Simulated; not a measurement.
Wanted: the native input for a run.

- Task: phonons
- Functional: PBEsol
- Potentials or basis: built-in PAW
- Cutoff: 420 eV (not typed: the program's choice for these potentials)
- k mesh: 6 × 8 × 6
- Occupations: fermi-dirac, width 0.05 eV
- Spin: no spin polarisation

TiAu:

```
Au Ti
1.0
     4.61507    0.00000    0.00000
     0.00000    2.95519    0.00000
     0.00000    0.00000    4.94751
Au Ti
2 2
Direct
  0.75000 0.50000 0.67589
  0.25000 0.50000 0.32411
  0.75000 0.00000 0.17981
  0.25000 0.00000 0.82019
```

The cell is a database's computed one.

These files were run (other wordings do the same):

input.yaml

```yaml
crystal:
  lattice:
    - [4.61507137, 0.0, 0.0]
    - [0.0, 2.9551944, 0.0]
    - [0.0, 0.0, 4.947513]
  atoms:
    - { symbol: Au, position: [0.75, 0.5, 0.67588952] }
    - { symbol: Au, position: [0.25, 0.5, 0.32411048] }
    - { symbol: Ti, position: [0.75, 0.0, 0.17980949] }
    - { symbol: Ti, position: [0.25, 0.0, 0.82019051] }
hamiltonian:
  xc: pbesol
  pseudopotentials: { kind: paw }
kpoints:
  mp_grid: { grid: [6, 8, 6] }
scf:
  occupations: { method: fermi_dirac, width: 0.05 }
phonons:
  method: dfpt
```

Potentials or basis: built-in PAW.

Launch:

```sh
$ dft run input.yaml --threads 2 --pin off --max-ram 5632MiB --backend cpu --events-out ev --progress --plain --runs-dir out
```

Results of the run:

```yaml
Band_gap_on_the_k_mesh: none (metal or under the smearing width)
Highest_phonon_frequency_at_Γ: 208 cm⁻¹
```

Wall time 34 s on 2 threads of Intel(R) Xeon(R) 6975P-C (Granite Rapids) (shared host), peak memory 0.96 GiB.
